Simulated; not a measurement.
# Choice of functional: TiAu

```
Ti Au
1.0
     3.27894    0.00000    0.00000
     0.00000    3.27894    0.00000
     0.00000    0.00000    3.27894
Ti Au
1 1
Direct
  0.50000 0.50000 0.50000
  0.00000 0.00000 0.00000
```

Atoms are numbered in the order listed.

The cell is the one relaxed in the Materials Project (mp-11259), not relaxed further here; entries there can be hypothetical.

Other magnetic orders may lie lower; this is the state that the run reached.

Spin–orbit coupling is left out, though it moves levels of the heavy atoms by tenths of an eV or more.

One fixed cell is solved with several functionals by PAW with the default files, scalar-relativistically. A positive pressure means that the functional wants a larger cell.

The PAW files were made with PBE; their cores are remade for each functional.

Numerical set-up: a Γ-centred 10×10×10 k mesh, Fermi–Dirac smearing of 0.03 eV, cutoff 420 eV, spin-polarised from start moments Ti1 1 μB; the PAW files were made with PBE, and the program remakes their frozen cores for this functional.

Cutoffs: PBEsol 420 eV, LDA 420 eV, r²SCAN 500 eV, PBE 420 eV.

Task: Order the settings by the pressure that they give at this fixed cell, lowest first.
A. PBE
B. r²SCAN
C. PBEsol
D. LDA

Result: D (-11.76 GPa), C (-6.59 GPa), B (-2.60 GPa), A (-0.48 GPa).

| setting | P (GPa) | spin moment on Ti1 (μB) | lowest spin-up level at Γ above −25 eV, from the valence-band top or, without a gap, the Fermi level (eV) |
| --- | --- | --- | --- |
| PBEsol | -6.59 | 0.73 | -8.65 |
| LDA | -11.76 | 0.24 | -8.54 |
| r²SCAN | -2.60 | 0.97 | -9.16 |
| PBE | -0.48 | 0.79 | -8.64 |

Run times: 4 timed runs behind this (inputs of 2 atoms) took 9.8 to 22 s of wall time each, on one thread of Arm Neoverse V1 (where recorded). Launch command of the longest: `dft run input.yaml --threads 1 --pin off --max-ram 3072MiB --backend cpu --events-out ev --progress --plain --runs-dir out`. Some hosts were shared with other jobs. The program was a development build.
